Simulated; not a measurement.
A first try at a supercell folding check of CdO, space group Fm-3m, using the DFT code, driven from Python.

`cdo.xyz`
```text
2
Lattice="0.0 2.3495 2.3495 2.3495 0.0 2.3495 2.3495 2.3495 0.0" Properties=species:S:1:pos:R:3 pbc="T T T"
Cd    0.00000000    0.00000000    0.00000000
O     2.34950000    2.34950000    2.34950000
```

The script, `fold_cdo.py`:
```python
"""Band folding check for CdO."""

import dft as az
import pandas as pd

cdo = az.Crystal.from_extxyz("cdo.xyz")

# the mesh shrinks as the cell grows, so that all cells sample the same points
mesh = (4, 4, 4)
rows = []
for repeats in [(1, 1, 1), (1, 2, 1), (2, 2, 1)]:
    job = (
        cdo.supercell(*repeats).calculation()
        .functional("pbe")
        .pseudopotentials("paw")
        .basis(450)
        .occupations(az.OccupationsMethod.FIXED)
        .kpoints(*(k // n for k, n in zip(mesh, repeats)))
    )
    summary = job.run(threads=1, backend="cpu").report
    n = len(summary["lattice"]["sites"])
    rows.append((repeats, n, summary["free_energy_ev"] / n, summary["fermi_energy_ev"], summary["n_kpoints"], summary["n_symmetry_ops"]))
print(pd.DataFrame(rows, columns=["repeats", "atoms", "F/atom eV", "Fermi level eV", "k-points", "symmetry operations"]).round(4).to_string(index=False))
```

```console
$ python fold_cdo.py
RunWarning: iter 1: σ=0 fill of 13 bands saw a band overlap (occupied 12.6865 eV > unoccupied 12.2848 eV) — on an unconverged iterate often a transient of an unconverged empty band; one that stands at the close is told there (band_overlap_at_count); if the run fails to converge, the spectrum is likely genuinely metallic at σ=0 — use a smearing of finite width or the tetrahedron method (which not every kind of run takes: see the entry of scf.occupations.method in the input reference), with at least one empty band (raise scf.n_extra_bands, or leave it out; where the count is already the smallest k-point's plane-wave count, raise basis.ecutwfc first)
RunWarning: the bands overlap at the fill by count (13 filled at each k-point of a channel): the highest filled level, 12.733923 eV at k-index 2, stands 0.4318 eV over the lowest empty one, 12.302076 eV at k-index 0, so that a fill of the lowest levels lies lower and no gap is reported. A metal, or a carrier in a host's bands, wants a smearing of finite width or the tetrahedron method (`scf.occupations.method`). A defect's level that its images broaden is meant whole, and this fill is then the right one; a shifted mesh or single k-points narrow the overlap
RunWarning: a fill by count may have filled part of one level: at k-index 0 the highest filled band, 12.687723 eV, and the lowest empty band, 12.687723 eV, stand 1.776e-14 eV apart, within the solve's uncertainty, 3.162e-4 eV. If they are one level, whatever splits it, however little, can move the result. A smearing (`scf.occupations.method` with a `width`) well over the split that the run's distortions make, where the deck can take one, can fill the level evenly. On an open shell (a free atom, a radical) an even fill, a smearing's or one that the run's symmetry operations hold, can lie tenths of an eV above a state that splits the level, and an energy difference taken against it is then off by as much. To look for that state on an open shell, re-run with `crystal.symmetry.detect: false`, without `crystal.symmetry.time_reversal: true` (on a non-collinear deck from a starting moment too), where the deck allows it, and compare the energies; that run can end on one of several states, or fail to converge. If the gap is true, a tighter SCF threshold (`scf.convergence.dr2_threshold`, or `saddle.dr2_threshold`, `phonons.dr2_threshold` by `fd` or `hamiltonian.hubbard.lr.dr2_threshold` [...]
Traceback (most recent call last):
  File "fold_cdo.py", line 20, in <module>
    summary = job.run(threads=1, backend="cpu").report
              ~~~~~~~^^^^^^^^^^^^^^^^^^^^^^^^^^
  ...
dft.NonConvergedError: did not converge after 100 iterations: dr2 = 1.94e-3 (threshold 1.00e-7), under the density mixer `msr1`, which `scf.mixing.algorithm: auto` chose by the deck's other keys (type `scf.mixing.algorithm: msr1` to keep it); at k-index 0, counted from 0 in this SCF's own list of k-points, the highest band that the last eigensolve's fill by count filled, 12.690729 eV, and the lowest that it left empty, 12.690729 eV, lay 1.151e-12 eV apart, the closest at any k-point: where those lie closer than the levels still move from one iteration to the next, and no symmetry of the run holds them equal, such a fill need not settle, and opposed starting moments at zero total moment, or else a narrow smearing, may settle it (`scf.occupations.method`, Limitations, in the input reference); raise `scf.max_iter`, which need not help a stalled SCF, or adjust the mixing (`scf.mixing`) or, under a smearing, its width (`scf.occupations.width`, in either direction: another width is another result); this SCF holds its density and magnetisation to the symmetry operations that it keeps, and cannot end on a state that breaks one of them: if the state sought breaks one, re-run with [...]
$ echo $?
1
```
(Warnings from the package without file and line, shortened, repeats left out; library frames cut from the traceback.)

What is wrong, and how is it mended?

The fault: fixed occupations, though the bands overlap at this level of theory. The correction:

```diff
--- before
+++ after
@@ -16,3 +16,3 @@
         .basis(450)
-        .occupations(az.OccupationsMethod.FIXED)
+        .occupations("fermi_dirac", width=0.1)
         .kpoints(*(k // n for k, n in zip(mesh, repeats)))
```

The mended script runs so:

```console
$ python fold_cdo.py
  repeats  atoms  F/atom eV  Fermi level eV  k-points  symmetry operations
(1, 1, 1)      2 -4410.7063         12.9334         8                   48
(1, 2, 1)      4 -4410.7063         12.9334         8                   24
(2, 2, 1)      8 -4410.7063         12.9334         8                   32
```

Total energies depend on the potentials; only differences at equal settings carry meaning. The structure is a deposited one; some such entries were measured under pressure or heat, so a shift against it needn't be the functional's error alone. The count of operations in a supercell holds its pure translations too, and an uneven repeat can lower the point group. The whole script took 4.4 s on 1 thread of Arm Neoverse V1, on a shared host, peak memory 0.47 GiB.

(Lines on the test bed's own set-up are left out of the output.)
